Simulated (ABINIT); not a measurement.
# ZrSe2 (P-3m1) in ABINIT: further runs

One crystal, ZrSe2, is run at these levels: PBE; tasks: band structure, single point.

Program: ABINIT 10.8.3 (patched build). These are calculated values, not measurements. Logs are shortened: lines on timing, memory, paths and dates and some standing lists are left out, and cuts for length are marked. The log counts tension as positive stress, the text compression.

**Measured values to compare with.**

From “Stress-Tuned Optical Transitions in Layered 1T-MX2 (M= Hf, Zr, Sn; X= S, Se) Crystals”, 2022, arxiv:2210.12074, for a bulk crystal of ZrSe2: band gap 1.2 eV (indirect).

The runs below are set against these values where they give the same quantity.

## Step 1: Starting point

Symmetry: P-3m1, No. 164, trigonal system. Conventional cell: a = 3.798 Å, b = 3.798 Å, c = 6.192 Å, α = 90.00°, β = 90.00°, γ = 120.00°. Zr (site symmetry -3m) is surrounded by 6 Se at 2.68 Å. Se (site symmetry 3m) is surrounded by 3 Zr at 2.68 Å.

## Step 2: Band structure, PBE

Contents of run.abi:

```
ndtset 2

pp_dirpath "./"
pseudos "Zr.GGA_PBE-JTH.xml, Se.GGA_PBE-JTH.xml"

acell 3.798 3.798 6.192 Angstrom
rprim
     1.0000000000     0.0000000000     0.0000000000
    -0.5000000000     0.8660254038     0.0000000000
     0.0000000000     0.0000000000     1.0000000000
ntypat 2
znucl 40 34
natom 3
typat 1 2 2
xred
     0.0000000000     0.0000000000     0.0000000000
     0.6666666667     0.3333333333     0.7500000000
     0.3333333333     0.6666666667     0.2500000000

ecut 17.0
pawecutdg 34.0
pawxcdev 0

ixc 11

occopt 3
tsmear 0.05 eV

nstep 100

iomode 3
prtwf 0
prteig 0
prtebands 0
enunit 1
prtden1 1

kptopt1 1
ngkpt1 8 8 5
nshiftk1 1
shiftk1 0.0 0.0 0.0
nband1 16
tolvrs1 1.0e-9

iscf2 -2
getden2 1
nband2 22
nbdbuf2 4
tolwfr2 1.0e-11
kptopt2 -7
ndivsm2 8
prteig2 1
prtvol2 -3
kptbounds2
     0.0000000000     0.0000000000     0.0000000000
     0.5000000000     0.0000000000     0.0000000000
     0.3333333333     0.3333333333     0.0000000000
     0.0000000000     0.0000000000     0.0000000000
     0.0000000000     0.0000000000     0.5000000000
     0.5000000000     0.0000000000     0.5000000000
     0.3333333333     0.3333333333     0.5000000000
     0.0000000000     0.0000000000     0.5000000000
```

Potentials or basis: JTH PAW PBE v2.0.

On the command line:

```console
> abinit run.abi > log 2>&1
```

run.abo:

```text
.Version 10.8.3 of ABINIT
 DATASET    1 : space group P-3 m 1 (#164); Bravais hP (primitive hexag.)
================================================================================
 Values of the parameters that define the memory need for DATASET  1.
     intxc =       0    ionmov =       0      iscf =      17    lmnmax =      18
     lnmax =       6     mgfft =      45  mpssoang =       3    mqgrid =    3072
     natom =       3  nloc_mem =       2    nspden =       1   nspinor =       1
    nsppol =       1      nsym =      12    n1xccc =       1    ntypat =       2
    occopt =       3   xclevel =       2
       mpw =        1768          nfft =       40500          nkpt =          40
 PAW method is used; the additional fine FFT grid is defined by:
   mgfftf=        64    nfftf =    102400
================================================================================
================================================================================

 DATASET    2 : space group P-3 m 1 (#164); Bravais hP (primitive hexag.)
================================================================================
 Values of the parameters that define the memory need for DATASET  2.
     intxc =       0    ionmov =       0      iscf =      -2    lmnmax =      18
     lnmax =       6     mgfft =      45  mpssoang =       3    mqgrid =    3072
     natom =       3  nloc_mem =       2    nspden =       1   nspinor =       1
    nsppol =       1      nsym =      12    n1xccc =       1    ntypat =       2
    occopt =       3   xclevel =       2
       mpw =        1774          nfft =       40500          nkpt =          91
 PAW method is used; the additional fine FFT grid is defined by:
   mgfftf=        64    nfftf =    102400
================================================================================
================================================================================

--------------------------------------------------------------------------------
------------- Echo of variables that govern the present computation ------------
--------------------------------------------------------------------------------
 -outvars: echo values of preprocessed input variables --------
            acell      7.1771798262E+00  7.1771798262E+00  1.1701184172E+01 Bohr
              amu      9.12240000E+01  7.89600000E+01
             ecut      1.70000000E+01 Hartree
           enunit           1
           getden1          0
           getden2          1
             iscf1         17
             iscf2         -2
              ixc          11
           jdtset        1    2
           kptopt1          1
           kptopt2         -7
         kptrlatt        8    0    0      0    8    0      0    0    5
          kptrlen1     5.74174386E+01
          kptrlen2     3.00000000E+01
            natom           3
            nband1         16
            nband2         22
           nbdbuf1          0
           nbdbuf2          4
           ndtset           2
           ndivsm1          0
           ndivsm2          8
            ngfft          30      30      45
          ngfftdg          40      40      64
             nkpt1         40
             nkpt2         91
            nstep         100
             nsym          12
           ntypat           2
           occopt           3
        pawecutdg      3.40000000E+01 Hartree
         pawxcdev           0
        prtebands           0
           prteig1          0
           prteig2          1
           prtvol1          0
           prtvol2         -3
            prtwf           0
            rprim      1.0000000000E+00  0.0000000000E+00  0.0000000000E+00
                      -5.0000000000E-01  8.6602540380E-01  0.0000000000E+00
                       0.0000000000E+00  0.0000000000E+00  1.0000000000E+00
           shiftk1     0.00000000E+00  0.00000000E+00  0.00000000E+00
           shiftk2     5.00000000E-01  5.00000000E-01  5.00000000E-01
          spgroup         164
           tolvrs1     1.00000000E-09
           tolvrs2     0.00000000E+00
           tolwfr1     0.00000000E+00
[... 267 lines left out ...]
 -1.7039E+00 -8.9708E-01 -8.9302E-01 -8.9302E-01 -3.7065E-01 -3.2454E-01
 -5.7139E-02  1.4510E-02  1.4510E-02  1.1267E-01  1.1267E-01  1.1459E-01
  1.5369E-01  1.5369E-01  1.7310E-01  2.7403E-01  2.7403E-01  2.8952E-01
  3.0057E-01  4.4473E-01  4.4473E-01  5.3239E-01
 Non-SCF case, kpt    2 (  0.03333  0.00000  0.00000), residuals and eigenvalues=
  4.50E-12  3.17E-12  3.60E-12  3.63E-12  3.35E-12  6.90E-12  9.44E-12  4.36E-12
  6.56E-12  2.42E-12  2.84E-12  2.30E-12  1.55E-12  6.66E-12  2.01E-12  6.82E-12
[... 703 lines left out ...]
  2.28E-12  4.87E-12  3.41E-12  4.60E-12  5.08E-12  2.27E-12  8.58E-12  5.23E-12
  8.58E-12  6.17E-12  6.69E-11  9.55E-09  5.25E-08  3.34E-08
 -1.7039E+00 -8.9707E-01 -8.9310E-01 -8.9304E-01 -3.6057E-01 -3.3826E-01
 -1.6077E-02  1.2865E-02  1.6407E-02  4.2785E-02  1.0258E-01  1.0482E-01
  1.5393E-01  1.5449E-01  1.8854E-01  2.8399E-01  2.8800E-01  3.2167E-01
  3.6438E-01  4.3503E-01  4.4871E-01  4.5277E-01
 Non-SCF case, kpt   91 (  0.00000  0.00000  0.50000), residuals and eigenvalues=
  3.49E-12  6.49E-12  3.72E-12  8.96E-12  3.56E-12  7.30E-12  2.98E-12  2.97E-12
  3.34E-12  7.92E-12  2.68E-12  3.36E-12  4.46E-12  3.13E-12  2.25E-12  4.08E-12
  3.60E-12  1.88E-12  2.11E-11  2.02E-10  6.40E-10  9.13E-08
 -1.7039E+00 -8.9709E-01 -8.9302E-01 -8.9302E-01 -3.6095E-01 -3.3830E-01
 -1.6499E-02  1.6193E-02  1.6193E-02  3.9262E-02  1.0662E-01  1.0662E-01
  1.5264E-01  1.5264E-01  1.8695E-01  2.8865E-01  2.8865E-01  3.1682E-01
  3.6319E-01  4.3427E-01  4.5085E-01  4.5085E-01

--- !ResultsGS
iteration_state: {dtset: 2, }
comment   : Summary of ground state results
lattice_vectors:
- [  7.1771798,   0.0000000,   0.0000000, ]
- [ -3.5885899,   6.2156201,   0.0000000, ]
- [  0.0000000,   0.0000000,  11.7011842, ]
lattice_lengths: [   7.17718,    7.17718,   11.70118, ]
lattice_angles: [ 90.000,  90.000, 120.000, ] # degrees, (23, 13, 12)
lattice_volume:   5.2199711E+02
convergence: {deltae:  0.000E+00, res2:  0.000E+00, residm:  9.995E-12, diffor:  0.000E+00, }
etotal    :  -6.68160282E+01
entropy   :   0.00000000E+00
fermie    :   1.21653670E-01
cartesian_stress_tensor: null
pressure_GPa: null
xred      :
- [  0.0000E+00,   0.0000E+00,   0.0000E+00, Zr]
- [  6.6667E-01,   3.3333E-01,   7.5000E-01, Se]
- [  3.3333E-01,   6.6667E-01,   2.5000E-01, Se]
cartesian_forces: null
force_length_stats: {min: null, max: null, mean: null, }
...

 Integrated electronic density in atomic spheres:
 ------------------------------------------------
 Atom  Sphere_radius  Integrated_density
    1        2.22030          8.92885432
    2        2.21132          4.01143583
    3        2.21132          4.01143583

================================================================================

 ----iterations are completed or convergence reached----

 Mean square residual over all n,k,spin=   50.471E-13; max=  99.949E-13
 reduced coordinates (array xred) for    3 atoms
       0.000000000000      0.000000000000      0.000000000000
       0.666666666667      0.333333333333      0.750000000000
       0.333333333333      0.666666666667      0.250000000000

 cartesian coordinates (angstrom) at end:
    1      0.00000000000000     0.00000000000000     0.00000000000000
    2      1.89900000000000     1.09638816121080     4.64400000000000
    3      0.00000000000000     2.19277632242160     1.54800000000000
 length scales=  7.177179826198  7.177179826198 11.701184171621 bohr
              =  3.798000000000  3.798000000000  6.192000000000 angstroms
 Eigenvalues (   eV  ) for nkpt=  91  k points:
 kpt#   1, nband= 22, wtk=  1.00000, kpt=  0.0000  0.0000  0.0000 (reduced coord)
 -46.36485  -24.41083  -24.30030  -24.30030  -10.08585   -8.83121   -1.55483    0.39484
   0.39484    3.06579    3.06579    3.11804    4.18201    4.18201    4.71032    7.45667
   7.45667    7.87816    8.17882   12.10177   12.10177   14.48702
 kpt#   2, nband= 22, wtk=  1.00000, kpt=  0.0333  0.0000  0.0000 (reduced coord)
 -46.36472  -24.41037  -24.30235  -24.30074  -10.07563   -8.83235   -1.53950    0.37750
   0.40102    2.94822    3.01271    3.12100    4.21463    4.23727    4.72812    7.36654
   7.45114    7.94604    8.32127   12.07265   12.14850   14.52000
 kpt#   3, nband= 22, wtk=  1.00000, kpt=  0.0667  0.0000  0.0000 (reduced coord)
 -46.36433  -24.40899  -24.30837  -24.30203  -10.04527   -8.83570   -1.49381    0.32879
   0.41911    2.65486    2.87995    3.12346    4.26031    4.37581    4.78533    7.20751
   7.43748    8.14152    8.63582   11.99557   12.28600   14.55214
 kpt#   4, nband= 22, wtk=  1.00000, kpt=  0.1000  0.0000  0.0000 (reduced coord)
 -46.36371  -24.40678  -24.31808  -24.30413   -9.99566   -8.84112   -1.41870    0.25731
   0.44767    2.27076    2.71044    3.10891    4.26624    4.55251    4.87783    7.08077
   7.42357    8.43639    9.02236   11.89610   12.50685   14.26229
 kpt#   5, nband= 22, wtk=  1.00000, kpt=  0.1333  0.0000  0.0000 (reduced coord)
[... 333 lines left out ...]
   0.48525    1.58104    2.19422    2.53210    4.38035    4.40203    5.42715    7.19677
   7.69360    9.37437   10.16242   11.84948   11.88007   12.80489
 kpt#  89, nband= 22, wtk=  1.00000, kpt=  0.0392  0.0392  0.5000 (reduced coord)
 -46.36431  -24.40920  -24.30861  -24.30211   -9.78163   -9.20120   -0.40401    0.16562
   0.46265    1.36314    2.52498    2.71993    4.27994    4.29973    5.25282    7.47063
   7.78306    9.03418   10.01102   11.86226   12.06281   12.49963
 kpt#  90, nband= 22, wtk=  1.00000, kpt=  0.0196  0.0196  0.5000 (reduced coord)
 -46.36471  -24.41063  -24.30241  -24.30075   -9.81170   -9.20458   -0.43748    0.35009
   0.44645    1.16423    2.79146    2.85239    4.18854    4.20393    5.13037    7.72766
   7.83681    8.75305    9.91539   11.83764   12.20995   12.32040
 kpt#  91, nband= 22, wtk=  1.00000, kpt=  0.0000  0.0000  0.5000 (reduced coord)
 -46.36484  -24.41110  -24.30029  -24.30029   -9.82184   -9.20570   -0.44895    0.44065
   0.44065    1.06838    2.90137    2.90137    4.15367    4.15367    5.08714    7.85458
   7.85458    8.62123    9.88299   11.81718   12.26821   12.26821

== END DATASET(S) ==============================================================
================================================================================

 -outvars: echo values of variables after computation  --------
            acell      7.1771798262E+00  7.1771798262E+00  1.1701184172E+01 Bohr
           etotal1    -6.6816028198E+01
            fcart1    -0.0000000000E+00 -0.0000000000E+00 -0.0000000000E+00
                      -0.0000000000E+00  1.7328248499E-28 -5.4010235711E-03
                      -0.0000000000E+00 -1.7328248499E-28  5.4010235711E-03
            rprim      1.0000000000E+00  0.0000000000E+00  0.0000000000E+00
                      -5.0000000000E-01  8.6602540380E-01  0.0000000000E+00
                       0.0000000000E+00  0.0000000000E+00  1.0000000000E+00
           strten1    -4.4930275122E-05 -4.4930275367E-05 -1.0462529304E-04
                       0.0000000000E+00  0.0000000000E+00  0.0000000000E+00
           xangst      0.0000000000E+00  0.0000000000E+00  0.0000000000E+00
                       1.8990000000E+00  1.0963881612E+00  4.6440000000E+00
                       3.8049734892E-17  2.1927763224E+00  1.5480000000E+00
             xred      0.0000000000E+00  0.0000000000E+00  0.0000000000E+00
                       6.6666666667E-01  3.3333333333E-01  7.5000000000E-01
                       3.3333333333E-01  6.6666666667E-01  2.5000000000E-01
 Calculation completed.
```

Run time: 56 s. Hardware: 1 thread of Intel Xeon 6975P-C (Granite Rapids), shared host; peak memory 0.16 GiB.

Results:

* Free energy: -1818.1568 eV
* Pressure: 1.9 GPa
* Largest force: 0.278 eV/Å
* Band gap on the k mesh: 0.41 eV, indirect (least direct gap 1.06 eV)
* Band gap along the path: 0.37 eV, indirect (least direct gap 1.06 eV)
* Valence electrons inside the program's atomic spheres: Zr 8.93; Se 4.01

Forces on the atoms (eV/Å):
```
Zr   0.000  0.000  0.000
Se   0.000  0.000 -0.278
Se   0.000  0.000  0.278
```

Levels at the corners of the path, in eV from the valence-band top:
| point | band 9 | band 10 | band 11 | band 12 | band 13 | band 14 | band 15 | band 16 |
| --- | --- | --- | --- | --- | --- | --- | --- | --- |
| Γ | -2.73 | -0.06 | -0.06 | -0.01 | 1.06 | 1.06 | 1.59 | 4.33 |
| M | -2.67 | -2.51 | -2.14 | -1.36 | 0.57 | 2.53 | 2.87 | 4.86 |
| K | -3.55 | -2.32 | -2.32 | -1.75 | 1.70 | 2.61 | 2.61 | 4.08 |
| Γ | -2.73 | -0.06 | -0.06 | -0.01 | 1.06 | 1.06 | 1.59 | 4.33 |
| A | -2.68 | -2.06 | -0.22 | -0.22 | 1.03 | 1.03 | 1.96 | 4.73 |
| L | -2.68 | -2.52 | -1.06 | -0.99 | 0.37 | 2.53 | 2.85 | 4.49 |
| H | -3.36 | -2.36 | -2.01 | -2.01 | 1.77 | 2.22 | 2.22 | 4.88 |
| A | -2.68 | -2.06 | -0.22 | -0.22 | 1.03 | 1.03 | 1.96 | 4.73 |

Caveat: this functional lacks dispersion, which binds the layers, so the pressure and a relaxed spacing across them are unreliable.

## Step 3: Band structure, PBE, spin-orbit coupling, no magnetisation

Changes to run.abi since step 2:

```diff
@@ -28,2 +28,6 @@
 
+nspinor 2
+nspden 1
+pawspnorb 1
+
 nstep 100
@@ -37,3 +41,3 @@
 
-kptopt1 1
+kptopt1 4
 ngkpt1 8 8 5
@@ -41,3 +45,3 @@
 shiftk1 0.0 0.0 0.0
-nband1 16
+nband1 32
 tolvrs1 1.0e-9
@@ -46,4 +50,4 @@
 getden2 1
-nband2 22
-nbdbuf2 4
+nband2 44
+nbdbuf2 8
 tolwfr2 1.0e-11
```

Potentials or basis: JTH PAW PBE v2.0.

On the command line:

```console
> abinit run.abi > log 2>&1
```

run.abo:

```text
.Version 10.8.3 of ABINIT
 DATASET    1 : space group P3 2 1 (#150); Bravais hP (primitive hexag.)
================================================================================
 Values of the parameters that define the memory need for DATASET  1.
     intxc =       0    ionmov =       0      iscf =      17    lmnmax =      18
     lnmax =       6     mgfft =      45  mpssoang =       3    mqgrid =    3072
     natom =       3  nloc_mem =       2    nspden =       1   nspinor =       2
    nsppol =       1      nsym =       6    n1xccc =       1    ntypat =       2
    occopt =       3   xclevel =       2
       mpw =        1768          nfft =       40500          nkpt =          59
 PAW method is used; the additional fine FFT grid is defined by:
   mgfftf=        64    nfftf =    102400
================================================================================
================================================================================

 DATASET    2 : space group P3 2 1 (#150); Bravais hP (primitive hexag.)
================================================================================
 Values of the parameters that define the memory need for DATASET  2.
     intxc =       0    ionmov =       0      iscf =      -2    lmnmax =      18
     lnmax =       6     mgfft =      45  mpssoang =       3    mqgrid =    3072
     natom =       3  nloc_mem =       2    nspden =       1   nspinor =       2
    nsppol =       1      nsym =       6    n1xccc =       1    ntypat =       2
    occopt =       3   xclevel =       2
       mpw =        1774          nfft =       40500          nkpt =          91
 PAW method is used; the additional fine FFT grid is defined by:
[... 2364 lines left out ...]
   0.47426    0.47426    1.14346    1.14346    2.68642    2.68642    2.97155    2.97155
   4.19000    4.19000    4.20578    4.20578    5.13644    5.13644    7.69767    7.69767
   7.86685    7.86685    8.75320    8.75320    9.91923    9.91923   11.83667   11.83667
  12.18613   12.18613   12.34532   12.34532
 kpt#  91, nband= 44, wtk=  1.00000, kpt=  0.0000  0.0000  0.5000 (reduced coord)
 -46.35786  -46.35786  -25.49780  -25.49780  -23.80813  -23.80813  -23.72906  -23.72906
  -9.82064   -9.82064   -9.20374   -9.20374   -0.46037   -0.46037    0.38182    0.38182
   0.50441    0.50441    1.04622    1.04622    2.76096    2.76096    3.05606    3.05606
   4.15057    4.15057    4.15907    4.15907    5.09304    5.09304    7.78270    7.78270
   7.92702    7.92702    8.62073    8.62073    9.88701    9.88701   11.81639   11.81639
  12.20807   12.20810   12.32919   12.32930

== END DATASET(S) ==============================================================
================================================================================

 -outvars: echo values of variables after computation  --------
            acell      7.1771798262E+00  7.1771798262E+00  1.1701184172E+01 Bohr
           etotal1    -6.6820734493E+01
            fcart1    -0.0000000000E+00 -0.0000000000E+00 -0.0000000000E+00
                      -0.0000000000E+00 -3.4656496998E-28 -5.4885816048E-03
                      -0.0000000000E+00  3.4656496998E-28  5.4885816048E-03
            rprim      1.0000000000E+00  0.0000000000E+00  0.0000000000E+00
                      -5.0000000000E-01  8.6602540380E-01  0.0000000000E+00
                       0.0000000000E+00  0.0000000000E+00  1.0000000000E+00
           strten1    -4.4961530796E-05 -4.4961531041E-05 -1.0530193039E-04
                       0.0000000000E+00  0.0000000000E+00  0.0000000000E+00
           xangst      0.0000000000E+00  0.0000000000E+00  0.0000000000E+00
                       1.8990000000E+00  1.0963881612E+00  4.6440000000E+00
                       8.6390808742E-17  2.1927763224E+00  1.5480000000E+00
             xred      0.0000000000E+00  0.0000000000E+00  0.0000000000E+00
                       6.6666666667E-01  3.3333333333E-01  7.5000000000E-01
                       3.3333333333E-01  6.6666666667E-01  2.5000000000E-01
 Calculation completed.
```

Wall time 5.1 min (1 thread of Intel Xeon 6975P-C (Granite Rapids), shared host); peak memory 0.32 GiB.

Results:

```
Free energy                                           : -1818.2848 eV
Pressure                                              : 1.9 GPa
Largest force                                         : 0.282 eV/Å
Band gap on the k mesh                                : 0.28 eV, indirect (least direct gap 0.92 eV)
Band gap along the path                               : 0.24 eV, indirect (least direct gap 0.92 eV)
Valence electrons inside the program's atomic spheres : Zr 8.93; Se 4.01
```

Forces in eV/Å, atoms in the order of the input:
```
Zr   0.000  0.000  0.000
Se   0.000  0.000 -0.282
Se   0.000  0.000  0.282
```

Levels at the corners of the path, in eV from the valence-band top:
| point | band 20 | band 21 | band 22 | band 23 | band 24 | band 25 | band 26 | band 27 | band 28 | band 29 |
| --- | --- | --- | --- | --- | --- | --- | --- | --- | --- | --- |
| Γ | -0.49 | -0.03 | -0.03 | 0.00 | 0.00 | 0.92 | 0.92 | 0.93 | 0.93 | 1.46 |
| M | -2.61 | -2.28 | -2.28 | -1.47 | -1.47 | 0.44 | 0.44 | 2.40 | 2.40 | 2.75 |
| K | -2.46 | -2.43 | -2.43 | -1.87 | -1.87 | 1.57 | 1.57 | 2.43 | 2.43 | 2.54 |
| Γ | -0.49 | -0.03 | -0.03 | 0.00 | 0.00 | 0.92 | 0.92 | 0.93 | 0.93 | 1.46 |
| A | -2.21 | -0.49 | -0.49 | -0.20 | -0.20 | 0.90 | 0.90 | 0.90 | 0.90 | 1.84 |
| L | -2.63 | -1.31 | -1.31 | -1.00 | -1.00 | 0.24 | 0.24 | 2.39 | 2.39 | 2.73 |
| H | -2.50 | -2.15 | -2.15 | -2.11 | -2.11 | 1.64 | 1.64 | 2.05 | 2.05 | 2.14 |
| A | -2.21 | -0.49 | -0.49 | -0.20 | -0.20 | 0.90 | 0.90 | 0.90 | 0.90 | 1.84 |

Caveat: this functional lacks dispersion, which binds the layers, so the pressure and a relaxed spacing across them are unreliable.

(Part 1 of 2 ends here.)
